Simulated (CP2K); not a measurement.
ReSe2:

```
Re Se
1.0
     6.60650    0.00000    0.00000
    -3.25054    5.88107    0.00000
    -1.73319   -1.20207    6.38798
Re Se
4 8
Cartesian
  -1.4743 3.4930 3.2304
  3.0970 1.1860 3.1576
  1.4531 3.4964 3.2342
  0.1697 1.1826 3.1537
  -3.2875 4.8131 1.8595
  4.9103 -0.1341 4.5284
  -3.3100 2.8169 4.9698
  4.9327 1.8621 1.4181
  -0.0416 2.8296 4.9647
  1.6643 1.8494 1.4232
  0.0158 4.8131 1.8595
  1.6070 -0.1341 4.5284
```

Base run:

| Property | Result |
| --- | --- |
| Program | CP2K 2026.2 |
| Functional | PBE |
| Dispersion | D3(BJ) |
| Potentials or basis | POTENTIAL_UZH Re GTH-PBE-q15, Se GTH-PBE-q6; DZVP-MOLOPT-PBE-GTH basis |
| Density cutoff | 6123 eV |
| k mesh | 4 × 4 × 3 |
| Occupations | fermi-dirac, width 0.05 eV |
| Spin | no spin polarisation |

Its results: band gap on the k mesh 0.72 eV, indirect (least direct gap 0.91 eV); pressure 4.7 GPa; largest force 3.185 eV/Å.

Problem. The run is repeated on the same cell with these changes: dispersion from D3(BJ) to rVV10. What comes out?

Solution. Band gap on the k mesh 0.71 eV, indirect (least direct gap 0.90 eV); pressure 7.1 GPa; largest force 3.275 eV/Å.

Caveats: spin-orbit coupling is left out, which moves the levels of the heavy elements; an odd mesh through Γ misses points on the zone boundary, where band edges often lie; the basis of atomic orbitals isn't converged, which shifts pressures, moduli and gaps; forces of over 1 eV/Å show positions far from the minimum, so gaps and moduli don't describe the material at rest.

Timing: of two timed runs behind this (inputs of 12 atoms), the shorter took 73 s of wall time and the longer 86 s, on one thread of AMD EPYC 9R45 (Zen 5). For example: PBE+D3(BJ) single point, 73 s. Launch command: `OMP_NUM_THREADS=1 cp2k.psmp -i rese2_scf.inp -o rese2_scf.out`. The hosts were shared with other jobs, which can slow a run.
